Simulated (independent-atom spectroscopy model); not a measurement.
# BeSiP₂: microprobe k-ratios

Material: BeSiP₂, density 2.47 g/cm³ (from a DFT-relaxed cell). Simulated microprobe data: single-scattering Monte Carlo (8000 tracks, Dirac elastic cross sections, Joy-Luo stopping), k-ratios against notional pure-element standards, absorption on the way out, no fluorescence or Coster-Kronig feeding. H to Be give no line.

Beam 15 keV at normal incidence, take-off angle 52.5°.

| line | mass share (%) | k-ratio | k / mass fraction | escaping fraction | mean depth (nm) |
| --- | --- | --- | --- | --- | --- |
| Si Kα | 28.4 | 0.285 | 1.01 | 0.92 | 740 |
| P Kα | 62.5 | 0.529 | 0.85 | 0.81 | 730 |

Run: 0.68 s of CPU time on 1 thread of Intel(R) Xeon(R) Processor @ 2.60GHz (shared host), peak memory 0.87 GiB. The time includes the standards where they had not yet been cached.
